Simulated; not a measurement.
EuIrGe3

Method: PBE, scalar-relativistic; collinear spin; PAW, 420 eV, 10×10×10 k-mesh, Gaussian smearing of 0.05 eV. The datasets are the program's generated set soft_2.

```yaml
crystal:
  lattice:
    - [-2.22767, 2.22767, 5.06756]
    - [2.22767, -2.22767, 5.06756]
    - [2.22767, 2.22767, -5.06756]
  atoms:
    - { symbol: Eu, position: [0.00196, 0.00196, 0.00000] }
    - { symbol: Ge, position: [0.24341, 0.74341, 0.50000] }
    - { symbol: Ge, position: [0.74341, 0.24341, 0.50000] }
    - { symbol: Ge, position: [0.58532, 0.58532, 0.00000] }
    - { symbol: Ir, position: [0.34849, 0.34849, 0.00000] }
```

The chain of runs began from a structure of the Materials Project database, expanded in volume; all values here are this work's own. Such entries can be computed or ordered models and not known phases.

Magnetic state: ferromagnetic, site spin moments Eu 6.69 μB.

Path: Γ–X–P–N–Γ–M–S | S0–Γ | X–R | G–M, with Γ = (0.000, 0.000, 0.000), X = (0.000, 0.000, 0.500), P = (0.250, 0.250, 0.250), N = (0.000, 0.500, 0.000), M = (0.500, 0.500, -0.500), S = (0.298, 0.702, -0.298), S0 = (-0.298, 0.298, 0.298), R = (-0.097, 0.097, 0.500), G = (0.500, 0.500, -0.097) in reciprocal vectors of the calculation's cell.

**Question.** Is it a metal or an insulator, and if it has a gap, where are the band edges on this path?

**Answer.** A metal: bands cross the Fermi level.

Levels between -4 and 4 eV from the Fermi level at the path's named points:
```tsv
point	spin	below E_F (eV)	above E_F (eV)
Γ	up	-3.87 -2.65 -2.47 -2.40 -1.10 -1.10 -0.50 -0.50 -0.31 -0.31 -0.26 -0.23 -0.21	0.76 0.76 1.27 1.81 3.40
Γ	down	-3.79 -2.57 -2.46 -2.37 -1.04 -1.04	0.46 0.46 1.51 2.08 3.98
X	up	-3.05 -3.04 -2.93 -2.63 -2.19 -1.58 -1.41 -0.35 -0.31 -0.27 -0.27 -0.27 -0.27 -0.22	2.43 3.50 3.84 3.94
X	down	-3.06 -2.90 -2.87 -2.62 -2.06 -1.56 -1.32	2.53 3.42 3.69
P	up	-3.04 -3.02 -3.02 -2.50 -1.85 -1.85 -1.53 -0.33 -0.33 -0.28 -0.27 -0.27 -0.27 -0.20	1.82 3.48 3.48 3.94
P	down	-3.06 -2.91 -2.91 -2.50 -1.77 -1.77 -1.41	1.94 3.44 3.44
N	up	-3.85 -3.70 -3.49 -2.85 -2.44 -1.60 -0.96 -0.60 -0.39 -0.32 -0.29 -0.26 -0.23 -0.18	0.38 0.94 1.81 2.34 2.50 3.64
N	down	-3.83 -3.67 -3.47 -2.85 -2.38 -1.49 -0.78	0.01 0.77 1.93 2.49 2.91 3.99
M	up	-2.44 -2.31 -2.31 -1.82 -0.35 -0.31 -0.31 -0.25 -0.24 -0.17 -0.17 -0.16	1.54 1.54 1.71 2.21 3.04 3.18 3.55 3.55
M	down	-2.43 -2.23 -2.23 -1.75 -0.16	1.92 1.92 2.20 2.51 3.03 3.55 3.55 3.57 3.79
S and S0	up	-3.73 -3.69 -3.48 -3.01 -1.92 -1.84 -1.20 -0.43 -0.35 -0.31 -0.28 -0.26 -0.23 -0.21	0.48 1.35 1.85 3.13 3.15 3.40 3.41 3.63
S and S0	down	-3.73 -3.68 -3.45 -3.01 -1.82 -1.71 -1.09	0.34 1.30 1.96 3.22 3.32 3.53 3.70 3.87
R and G	up	-3.46 -3.30 -2.91 -2.44 -1.78 -1.64 -1.02 -0.35 -0.31 -0.27 -0.27 -0.25 -0.25 -0.21	2.23 3.15 3.50 3.66
R and G	down	-3.37 -3.30 -2.85 -2.40 -1.66 -1.61 -0.91	2.38 3.15 3.49 3.67
```

Without a U the 4f levels of Eu lie too near the Fermi level, so their share of the states there, and what hangs on it, is overstated. For elements this heavy, spin–orbit coupling would shift levels and gaps; it isn't included here. The run wasn't fully tested for a lower electronic state. Site moments are of spin, integrated over atomic spheres.

Cost: a run of the calculation behind this (5 atoms in its input, 2 SCF iterations) took 3.2 min of wall time on 4 threads of Arm Neoverse V2, with a peak memory of 2.1 GiB. Command: `dft run input.yaml --threads 4 --pin off --max-ram 7168MiB --backend cpu --events-out ev --progress --plain --runs-dir out`. The host was shared with other jobs. The program was a development build.
